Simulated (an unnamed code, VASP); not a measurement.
# Cross-check of Al36N35 (V_N) between VASP and the unnamed code, part 2 of 2

One calculation is typed for both programs; each brings its own data sets. How far apart do they land? Of the first pair: The structure shown is the start of the unnamed-code relaxation below; VASP solves that cell, so the two are compared at the walk's first step.

VASP 6.6.1 and the unnamed code.

So far. Step 3 (VASP: single point, r2SCAN, start cell, pair 1): The run ends at a pressure of 13.66 GPa, with forces up to 2.8 eV/Å.

**4. Differences**

Known differences besides the potentials themselves: VASP starts from the moments at which the unnamed code ended; VASP keeps PBE cores, the unnamed code makes them for the functional; fixed occupations in the unnamed code, narrow Gaussian smearing in VASP; the cutoff is 500 eV in the unnamed code and 580 eV in VASP (PREC = Accurate, projectors in real space). Total energies have different zeros and are not compared.

Forces on 8 of the 71 atoms, those with the largest forces and the largest differences (eV/Å; atoms numbered as in POSCAR):

| atom | unnamed code x, y, z | VASP x, y, z |
| --- | --- | --- |
| Al5 | -0.551, -1.322, 0.618 | -0.568, -1.343, 0.613 |
| Al17 | -0.903, 0.716, 1.871 | -0.905, 0.721, 1.863 |
| Al18 | 1.759, -1.561, -0.502 | 1.753, -1.566, -0.492 |
| Al19 | 0.219, -0.364, -2.122 | 0.219, -0.370, -2.116 |
| Al24 | 1.797, 1.257, 0.738 | 1.816, 1.271, 0.735 |
| Al35 | 1.334, -1.490, -0.269 | 1.345, -1.498, -0.258 |
| N53 | 1.170, 1.217, -2.207 | 1.189, 1.228, -2.216 |
| N66 | 1.565, -0.880, 1.279 | 1.581, -0.890, 1.292 |

The forces differ by 8.1 meV/Å r.m.s., which is 0.9 % of the r.m.s. force of 0.852 eV/Å (both taken over all components). Moments aren't recorded for both runs of this pair, so they may hold unlike magnetic states. The cell carries a charge of -1 e against a uniform background, so its pressure also hangs on how the neutralising background is counted, and in a defect's cell a gap may be the spacing between its levels.

**5. The unnamed code: relaxation, r2SCAN**

This run makes the geometry at which the two programs are then compared.

The structure compared here is the end of the unnamed-code relaxation.

This is the run of step 2 again, met here at its other cell.

**6. VASP: single point, r2SCAN, relaxed atoms in a fixed cell, pair 2**

The same cell, functional and mesh now go to VASP, with its own data sets.

INCAR reads:

```
SYSTEM = Al36N35
PREC = Accurate
ENCUT = 580
EDIFF = 1E-06
NELM = 200
ISMEAR = 0
SIGMA = 0.01
LREAL = Auto
ALGO = Normal
METAGGA = R2SCAN
LASPH = .TRUE.
NELECT = 284
NBANDS = 192
ISPIN = 2
MAGMOM = -0 -0 0 0 0 0 0 0 0 0.01 0 0 -0 0.04 0 0 0.05 0.04 0 0 0 0 0 0 0 0 0 0 -0 0.04 0 0 -0 -0 0 0 0.03 0 0 0 0.03 0 0 0 0 0 0 -0 0.01 0.04 0 0.03 0.01 -0 0.05 0.03 0 0 0 0 0 0 0 0.01 0.05 0 0.03 0.03 0 0 0
LORBIT = 11
LWAVE = .FALSE.
LCHARG = .FALSE.
ISIF = 2
ISYM = 0
NUPDOWN = 2
GGA_COMPAT = .FALSE.
LMIXTAU = .TRUE.
NCORE = 2
```

POSCAR reads:

```
Al36N35
1.0
    9.1797720601      0.0000000796      0.0000000000
   -4.5898860990      7.9499157651      0.0000000000
    0.0000000000      0.0000000000      9.8071305600
Al N
36 35
Direct
    0.2237277198      0.1107554357      0.2498285048
    0.1138559491      0.2236954074      0.4995639342
    0.2232004967      0.1113343232      0.7485181700
    0.1118225449      0.2217567885      0.0004351202
    0.2255532904      0.4440214074      0.2519305326
    0.1114098197      0.5557956663      0.5000128053
    0.2219342790      0.4447299228      0.7511736673
    0.1116804303      0.5549188367      0.0011418836
    0.2233167351      0.7774501396      0.2504138303
    0.1124428168      0.8883502976      0.5001592566
    0.2231198308      0.7775591071      0.7500865853
    0.1120282481      0.8886962781      0.9992023560
    0.5557192223      0.1115986335      0.2510906532
    0.4429386693      0.2363028938      0.4950113438
    0.5559919845      0.1114044272      0.7483314432
    0.4456472811      0.2223339585      0.9966334018
    0.5610088896      0.4401764636      0.2569593488
    0.4551795146      0.5459865325      0.5036238259
    0.5551272722      0.4454500622      0.7438326954
    0.4466979520      0.5540022539      0.0003052467
    0.5567560158      0.7752688943      0.2518909908
    0.4449140962      0.8893037935      0.5000866860
    0.5559480914      0.7786719497      0.7512183464
    0.4457915044      0.8890446084      0.0011413152
    0.8897023545      0.1110261905      0.2512704351
    0.7766644165      0.2241045114      0.4995237047
    0.8894748804      0.1111727280      0.7493571824
    0.7785448348      0.2221847213      0.9999952302
    0.8891797810      0.4450215877      0.2510484562
    0.7640260911      0.5578229586      0.4947252992
    0.8892166479      0.4446942035      0.7482156192
    0.7784415064      0.5550871937      0.9964834622
    0.8900316261      0.7770175369      0.2498148398
    0.7770037544      0.8867998633      0.4995185632
    0.8892675333      0.7773888652      0.7483976864
    0.7789986184      0.8888805163      0.0004202945
    0.2178692043      0.1068768409      0.4395136512
    0.1119088774      0.2214879472      0.1909836184
    0.2221372896      0.1109233331      0.9393049705
    0.1116804461      0.2223673899      0.6909803865
    0.2251792426      0.4467566147      0.4417463033
    0.1129334062      0.5544085166      0.1919006126
    0.2227410117      0.4441580188      0.9425947017
    0.1115496849      0.5554856946      0.6909069349
    0.2229743750      0.7777997496      0.4408140550
    0.1126718288      0.8881506334      0.1893594183
    0.2233200137      0.7774158274      0.9410640101
    0.1121974588      0.8884664243      0.6910087301
    0.5534271566      0.1143020028      0.4420022646
    0.4442168777      0.2187594246      0.1857928619
    0.5568290884      0.1104862595      0.9394975868
    0.4447415685      0.2207054600      0.6900970301
    0.4482769431      0.5524941007      0.1926523771
    0.5566041926      0.4441065661      0.9371210469
    0.4423498473      0.5582342097      0.6965503950
    0.5539888807      0.7758487172      0.4416647266
    0.4463303982      0.8878758482      0.1918421844
    0.5565726463      0.7779870933      0.9426336640
    0.4452385396      0.8890901582      0.6909822057
    0.8883816652      0.1124045383      0.4418350600
    0.7787236944      0.2219562489      0.1909905575
    0.8895282748      0.1111811591      0.9406381870
    0.7786157587      0.2220570330      0.6904048964
    0.8864021758      0.4473001618      0.4418948140
    0.7822591493      0.5566329790      0.1855653896
    0.8902674432      0.4438695986      0.9394096910
    0.7797724206      0.5558070290      0.6899833678
    0.8940805903      0.7830749199      0.4394463997
    0.7793041538      0.8888396445      0.1909550050
    0.8898460208      0.7786117629      0.9392024396
    0.7782461646      0.8889527658      0.6909535258
```

KPOINTS reads:

```
Points of the shifted mesh
1
Reciprocal
 0.2500000000  0.2500000000  0.2500000000 1
```

Potentials, in the order of the species: Al and N (PBE family, release 64).

Command:

```console
$ mpirun -np 8 vasp_std
```

Numbers of over 12 decimals in the logs are rounded to 6 here.

Log:

```text
[banner, memory and clock lines left out]
running    8 mpi-ranks, on    1 nodes
[...]
[... a notice as in an earlier step ...]

 LDA part: xc-table for (None), standard interpolation
 POSCAR, INCAR and KPOINTS ok, starting setup
[...]
entering main loop
       N       E                     dE             d eps       ncg     rms          rms(c)
DAV:   1     0.117563703422E+04    0.11756E+04   -0.14656E+05   768   0.152E+03
DAV:   2    -0.673467557550E+03   -0.18491E+04   -0.17704E+04   952   0.307E+02
DAV:   3    -0.818001032217E+03   -0.14453E+03   -0.14332E+03   928   0.927E+01
DAV:   4    -0.820296770376E+03   -0.22957E+01   -0.22850E+01   912   0.122E+01
DAV:   5    -0.820343069652E+03   -0.46299E-01   -0.46249E-01   936   0.158E+00BRMIX: very serious problems
 the old and the new charge density differ
 old charge density:   283.00000 new  284.00000
    0.545E+01
DAV:   6    -0.691509444835E+03    0.12883E+03   -0.29860E+02   880   0.343E+01    0.243E+01
DAV:   7    -0.666892811827E+03    0.24617E+02   -0.14042E+01   880   0.105E+01    0.137E+01
DAV:   8    -0.691590800051E+03   -0.24698E+02   -0.11491E+01   816   0.102E+01    0.810E+00
DAV:   9    -0.659099251534E+03    0.32492E+02   -0.99813E+00   800   0.861E+00    0.171E+00
[...]
DAV:  23    -0.666203759063E+03   -0.22979E-05   -0.14719E-06   520   0.353E-03    0.441E-03
DAV:  24    -0.666203760311E+03   -0.12482E-05   -0.57952E-07   496   0.195E-03    0.272E-03
DAV:  25    -0.666203760815E+03   -0.50326E-06   -0.17223E-07   472   0.123E-03
   1 F= -.66620376E+03 E0= -.66620376E+03  d E =-.140262E-24  mag=     2.0000
```

From OUTCAR (step 6):

```text
  FREE ENERGIE OF THE ION-ELECTRON SYSTEM (eV)
  ---------------------------------------------------
  free  energy   TOTEN  =      -666.2037608146 eV

  energy  without entropy=     -666.2037608146  energy(sigma->0) =     -666.20376081

 magnetization (x)
# of ion       s       p       d       tot
------------------------------------------
    1       -0.000  -0.001   0.000  -0.001
    2       -0.000  -0.001   0.000  -0.001
    3        0.000   0.001   0.000   0.001
    4        0.000   0.000   0.000   0.000
    5       -0.000   0.000   0.000  -0.000
    6        0.003   0.003   0.000   0.006
    7        0.001   0.002   0.000   0.003
    8        0.000   0.000   0.000   0.000
    9        0.000   0.000   0.000   0.000
   10        0.009   0.008   0.000   0.017
   11        0.000   0.000   0.000   0.000
   12        0.000   0.000   0.000   0.000
   13       -0.000  -0.000   0.000  -0.001
[...]
--------------------------------------------------
tot          0.235   0.506   0.000   0.741
```

The run ends at a pressure of 12.15 GPa, with forces up to 0.022 eV/Å.

**7. Side by side**

What differs besides the data sets and the points named for the pairs above, as far as they apply: site moments are counted in spheres of each program's own size. Total energies have different zeros and are not compared.

The two programs side by side:

| quantity | unnamed code | VASP | difference |
| --- | --- | --- | --- |
| total moment, fixed by the input (μB) | 2.00 | 2.00 | 0.00 |
| moment on Al17 (μB) | 0.05 | 0.09 | -0.04 |
| moment on Al14 (μB) | 0.04 | 0.08 | -0.04 |
| moment on Al30 (μB) | 0.04 | 0.08 | -0.04 |
| moment on Al18 (μB) | 0.04 | 0.07 | -0.03 |

The largest component of a force difference here is 13 meV/Å. The cell carries a charge of -1 e against a uniform background, so its pressure also hangs on how the neutralising background is counted, and in a defect's cell a gap may be the spacing between its levels.

**8. What came out**

```json
{
  "r.m.s. force difference (single point, r2SCAN, start cell, pair 1)": "0.95 % of the r.m.s. force",
  "difference in moment on Al17 (single point, r2SCAN, relaxed atoms in a fixed cell, pair 2)": "-0.045 μB"
}
```

The r.m.s. force difference is 0.95 % of the r.m.s. force (single point, r2SCAN, start cell, pair 1), within the 3 % picked in this series as the mark of a large difference. Such differences can come from data sets, numerical settings and the points named under the comparisons, not from the functional's error against experiment.

[Lines on the potential files, build, host, timing and source positions are cut from VASP's logs without a mark.]

[Logs are printed without paths, hosts, clocks, repeated set-up lines and the standing remarks that a program may print on its own settings, such as how far it seeks lower states.]

[Hosts, paths, dates, database ids (printed as entryN), source tags and the programs' standing remarks are cut or masked in the printed files.]

[VASP runs that did not converge can be left out without a line of their own.]
